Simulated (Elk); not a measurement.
# In2Te3 (Imm2) in Elk: reference runs

Reference runs on In2Te3: the cell as given.

All numbers are computed with Elk 11.2.3 (patched build); they aren't measurements. Logs are shortened: lines on timing, memory, paths and dates and some standing lists are left out, and cuts for length are marked.

**1. Starting point**

Symmetry: Imm2, No. 44, orthorhombic system. The conventional cell has a = 4.474 Å, b = 13.414 Å, c = 6.449 Å, α = 90.00°, β = 90.00°, γ = 90.00°. Te (site symmetry m) has 3 In at 2.86 to 2.89 Å as nearest neighbours. Te (site symmetry mm2) has 2 In at 2.76 Å as nearest neighbours. In (site symmetry m) has 4 Te at 2.76 to 2.89 Å as nearest neighbours.

The cell is a database's computed one.

**2. Single point, PBEsol**

Contents of elk.in:

```
tasks
  0
  33
  43
  53

xctype
  22

rgkmax
  10.0

gmaxvr
  20.0

lmaxapw
  10

lmaxo
  10

nrmtscf
  1.5

nxlo
  2

lorbcnd
  .true.

nempty
  8

epspot
  1e-06

epsengy
  1e-05

maxscl
  120

stype
  3

swidth
  0.001837466

tforce
  .true.

plot3d
  0 0 0
  1 0 0
  0 1 0
  0 0 1
  28 28 28

tshift
  .false.

sppath
  './'

avec
  -4.22749025073 12.67398511655 6.09315413829
  4.22749025073 -12.67398511655 6.09315413829
  4.22749025073 12.67398511655 -6.09315413829

atoms
  2
  'Te.in'
  3
  0.3709840000 0.0234335000 0.3475505000   0.000 0.000 0.000
  0.9731835000 0.9731835000 0.0000000000   0.000 0.000 0.000
  0.6758830000 0.0234335000 0.6524495000   0.000 0.000 0.000
  'In.in'
  2
  0.0787470000 0.2400540000 0.8386930000   0.000 0.000 0.000
  0.4013610000 0.2400540000 0.1613070000   0.000 0.000 0.000

ngridk
  7 7 7
```

Contents of Te.in:

```
 'Te'                                       : spsymb
 'tellurium'                                : spname
  -52.0000                                  : spzn
   232600.5708                              : spmass
  0.277350E-06    2.4500    40.9670    600    : rminsp, rmt, rmaxsp, nrmt
  17                                        : nstsp
   1   0   1   2.00000  T                   : nsp, lsp, ksp, occsp, spcore
   2   0   1   2.00000  T
   2   1   1   2.00000  T
   2   1   2   4.00000  T
   3   0   1   2.00000  T
   3   1   1   2.00000  T
   3   1   2   4.00000  T
   3   2   2   4.00000  T
   3   2   3   6.00000  T
   4   0   1   2.00000  T
   4   1   1   2.00000  T
   4   1   2   4.00000  T
   4   2   2   4.00000  F
   4   2   3   6.00000  F
   5   0   1   2.00000  F
   5   1   1   2.00000  F
   5   1   2   2.00000  F
   1                                        : apword
    0.1500   0  F                           : apwe0, apwdm, apwve
   0                                        : nlx
   5                                        : nlorb
   0   2                                    : lorbl, lorbord
    0.1500   0  F                           : lorbe0, lorbdm, lorbve
    0.1500   1  F
   1   2                                    : lorbl, lorbord
    0.1500   0  F                           : lorbe0, lorbdm, lorbve
    0.1500   1  F
   2   2                                    : lorbl, lorbord
    0.1500   0  F                           : lorbe0, lorbdm, lorbve
    0.1500   1  F
   2   2                                    : lorbl, lorbord
    0.1500   0  F                           : lorbe0, lorbdm, lorbve
   -1.5022   0  T
   0   2                                    : lorbl, lorbord
    0.1500   0  F                           : lorbe0, lorbdm, lorbve
   -0.5594   0  T
```

Contents of In.in:

```
 'In'                                       : spsymb
 'indium'                                   : spname
  -49.0000                                  : spzn
   209300.4102                              : spmass
  0.285714E-06    2.4500    54.7600    600    : rminsp, rmt, rmaxsp, nrmt
  16                                        : nstsp
   1   0   1   2.00000  T                   : nsp, lsp, ksp, occsp, spcore
   2   0   1   2.00000  T
   2   1   1   2.00000  T
   2   1   2   4.00000  T
   3   0   1   2.00000  T
   3   1   1   2.00000  T
   3   1   2   4.00000  T
   3   2   2   4.00000  T
   3   2   3   6.00000  T
   4   0   1   2.00000  T
   4   1   1   2.00000  F
   4   1   2   4.00000  F
   4   2   2   4.00000  F
   4   2   3   6.00000  F
   5   0   1   2.00000  F
   5   1   1   1.00000  F
   1                                        : apword
    0.1500   0  F                           : apwe0, apwdm, apwve
   0                                        : nlx
   5                                        : nlorb
   0   2                                    : lorbl, lorbord
    0.1500   0  F                           : lorbe0, lorbdm, lorbve
    0.1500   1  F
   1   2                                    : lorbl, lorbord
    0.1500   0  F                           : lorbe0, lorbdm, lorbve
    0.1500   1  F
   2   2                                    : lorbl, lorbord
    0.1500   0  F                           : lorbe0, lorbdm, lorbve
    0.1500   1  F
   1   2                                    : lorbl, lorbord
    0.1500   0  F                           : lorbe0, lorbdm, lorbve
   -2.7840   0  T
   2   2                                    : lorbl, lorbord
    0.1500   0  F                           : lorbe0, lorbdm, lorbve
   -0.6687   0  T
```

Potentials or basis: APW+lo converged.

On the command line:

```console
$ OMP_NUM_THREADS=8 elk
```

INFO.OUT:

```text
┌─────────────────────────┐
│ Elk code version 11.2.3 │
└─────────────────────────┘

All units are atomic (Hartree, Bohr, etc.)

┌─────────────────────────────────────────────────┐
│ Ground-state run starting from atomic densities │
└─────────────────────────────────────────────────┘

Lattice vectors :
  -4.227490251       12.67398512       6.093154138
   4.227490251      -12.67398512       6.093154138
   4.227490251       12.67398512      -6.093154138

Reciprocal lattice vectors :
 -0.3077885421E-16  0.2478772560      0.5155938258
  0.7431342161     -0.6050868608E-17  0.5155938258
  0.7431342161      0.2478772560     -0.1309782147E-16

Unit cell volume      :    1305.864042
Brillouin zone volume :   0.1899510251

Muffin-tin inner radius fraction :   0.1000000000E-01

Nuclei treated as point charges

Species : 1 (Te)
 parameters loaded from : Te.in
 name : tellurium
 nuclear charge    :   -52.00000000
 electronic charge :    52.00000000
 atomic mass :    232600.5708
 muffin-tin radius :    2.450000000
 number of radial points in muffin-tin :    897
 inner part over the whole radius :   0.9928257786E-02
 number on inner part of muffin-tin    :    645
 approximate nuclear radius :   0.8944870508E-04
 number of mesh points to nuclear radius :    339
 atomic positions (lattice), magnetic fields (Cartesian) :
  1 :   0.37098400  0.02343350  0.34755050    0.00000000  0.00000000  0.00000000
  2 :   0.97318350  0.97318350  0.00000000    0.00000000  0.00000000  0.00000000
  3 :   0.67588300  0.02343350  0.65244950    0.00000000  0.00000000  0.00000000

Species : 2 (In)
 parameters loaded from : In.in
 name : indium
 nuclear charge    :   -49.00000000
 electronic charge :    49.00000000
 atomic mass :    209300.4102
 muffin-tin radius :    2.450000000
 number of radial points in muffin-tin :    897
 inner part over the whole radius :   0.9830318682E-02
 number on inner part of muffin-tin    :    644
 approximate nuclear radius :   0.8768807633E-04
 number of mesh points to nuclear radius :    337
 atomic positions (lattice), magnetic fields (Cartesian) :
  1 :   0.07874700  0.24005400  0.83869300    0.00000000  0.00000000  0.00000000
  2 :   0.40136100  0.24005400  0.16130700    0.00000000  0.00000000  0.00000000

Total number of atoms per unit cell :    5
Total muffin-tin volume :    308.0043618
 ratio of muffin-tin to unit cell volume :   0.2358625032

Spin treatment :
 spin-unpolarised

Number of Bravais lattice symmetries :    8
Number of crystal symmetries         :    4
[... 143 lines left out ...]
  species : 2 (In)
   atom 1                    :    46.87218421     (  0.3119231684E-03)
   atom 2                    :    46.87218421     (  0.3119231684E-03)
 total in muffin-tins        :    242.4542768
 total calculated charge     :    253.9965295
 total charge                :    254.0000000
 error                       :   0.3470496643E-02

RMS change in Kohn-Sham potential (target) :   0.7562815660E-01 (  0.1000000000E-05)
Absolute change in total energy (target)   :   0.3590883811     (  0.1000000000E-04)

[... 14 loops left out; their totals and residuals stand in TOTENERGY.OUT and RMSDVS.OUT ...]

┌──────────────────┐
│ Loop number : 17 │
└──────────────────┘

Energies :
 Fermi                       :     0.13820811120604
 sum of occupied eigenvalues :     -19481.221077363
 electron kinetic            :      33907.504162904
 core electron kinetic       :      32981.849865565
 Coulomb                     :     -65216.487966948
 Coulomb potential           :     -52291.702095625
 nuclear-nuclear             :     -2724.4402445313
 electron-nuclear            :     -72734.271243943
 Madelung                    :     -39070.636919136
 xc potential                :     -1097.0231446418
 exchange                    :     -818.86943166042
 correlation                 :     -15.463236806067
 electron entropic           :    -0.42038261260078E-04
 total energy                :     -32143.316514549
[... 11 lines left out ...]
 valence                     :    86.00000000
 interstitial                :    11.54437465
 muffin-tins (core leakage)
  species : 1 (Te)
   atom 1                    :    49.49178531     (  0.9283991233E-03)
   atom 2                    :    49.49654640     (  0.9290694076E-03)
   atom 3                    :    49.49178531     (  0.9283991233E-03)
  species : 2 (In)
   atom 1                    :    46.98775417     (  0.3009921243E-03)
   atom 2                    :    46.98775417     (  0.3009921243E-03)
 total in muffin-tins        :    242.4556253
 total calculated charge     :    253.9966077
 total charge                :    254.0000000
 error                       :   0.3392258959E-02

RMS change in Kohn-Sham potential (target) :   0.8698874774E-08 (  0.1000000000E-05)
Absolute change in total energy (target)   :   0.4572291800E-05 (  0.1000000000E-04)

Convergence targets achieved

┌──────────────────┐
│ Loop number : 18 │
└──────────────────┘

Energies :
 Fermi                       :     0.13820810974954
 sum of occupied eigenvalues :     -19481.221077271
 electron kinetic            :      33907.504163931
 core electron kinetic       :      32981.849866531
 Coulomb                     :     -65216.487967501
 Coulomb potential           :     -52291.702096285
 nuclear-nuclear             :     -2724.4402445313
 electron-nuclear            :     -72734.271244393
 Madelung                    :     -39070.636919359
 xc potential                :     -1097.0231449168
 exchange                    :     -818.86943166312
 correlation                 :     -15.463236805800
 electron entropic           :    -0.42038253058014E-04
 total energy                :     -32143.316514077
[... 11 lines left out ...]
 valence                     :    86.00000000
 interstitial                :    11.54437466
 muffin-tins (core leakage)
  species : 1 (Te)
   atom 1                    :    49.49178530     (  0.9283991276E-03)
   atom 2                    :    49.49654641     (  0.9290694140E-03)
   atom 3                    :    49.49178530     (  0.9283991276E-03)
  species : 2 (In)
   atom 1                    :    46.98775416     (  0.3009921254E-03)
   atom 2                    :    46.98775416     (  0.3009921254E-03)
 total in muffin-tins        :    242.4556253
 total calculated charge     :    253.9966077
 total charge                :    254.0000000
 error                       :   0.3392258976E-02

┌──────────────────────────────┐
│ Self-consistent loop stopped │
└──────────────────────────────┘

Warning : core states of species 1 leak from the muffin-tin :   0.9290694140E-03

Warning : core states of species 2 leak from the muffin-tin :   0.3009921254E-03

Wrote STATE.OUT

Warning : forces can be off the total's slope at a low rgkmax or by a GGA

Forces :
 species :    1 (Te)
  atom :    1
   Hellmann-Feynman          :    -0.00000000    0.28264665    0.15461660
   IBS                       :     0.00000000   -0.28375275   -0.15531118
   total force               :    -0.00000000   -0.00110611   -0.00069458
   total magnitude           :     0.00130611
  atom :    2
   Hellmann-Feynman          :    -0.00000000   -0.00000000   -0.29149004
   IBS                       :     0.00000000    0.00000000    0.29327178
   total force               :     0.00000000    0.00000000    0.00178175
   total magnitude           :     0.00178175
  atom :    3
   Hellmann-Feynman          :     0.00000000   -0.28264665    0.15461660
   IBS                       :    -0.00000000    0.28375275   -0.15531118
   total force               :    -0.00000000    0.00110611   -0.00069458
   total magnitude           :     0.00130611
 species :    2 (In)
  atom :    1
   Hellmann-Feynman          :    -0.00000000    0.19469700   -0.12675330
   IBS                       :     0.00000000   -0.19419149    0.12655701
   total force               :    -0.00000000    0.00050552   -0.00019629
   total magnitude           :     0.00054229
  atom :    2
   Hellmann-Feynman          :    -0.00000000   -0.19469700   -0.12675330
   IBS                       :     0.00000000    0.19419149    0.12655701
   total force               :     0.00000000   -0.00050552   -0.00019629
   total magnitude           :     0.00054229
```

Run time: 1.8 h. Hardware: 8 threads of Intel Xeon at 2.50GHz (Skylake/Cascade Lake), shared host; peak memory 3 GiB.

What came out:

```yaml
Free_energy: -874664.2009 eV
Largest_force: 0.092 eV/Å
Band_gap_on_the_k_mesh: none (metal or under the smearing width)
Density_of_states_at_the_Fermi_level: 0.11 states/eV per cell
```

Forces on the atoms (eV/Å):
```
Te   0.000 -0.057 -0.036
Te   0.000  0.000  0.092
Te   0.000  0.057 -0.036
In   0.000  0.026 -0.010
In   0.000 -0.026 -0.010
```

Caveat: forces at this basis size can be off by some per cent; some core charge leaks from the spheres. The run has no spin-orbit coupling, so splittings on Te are missing.
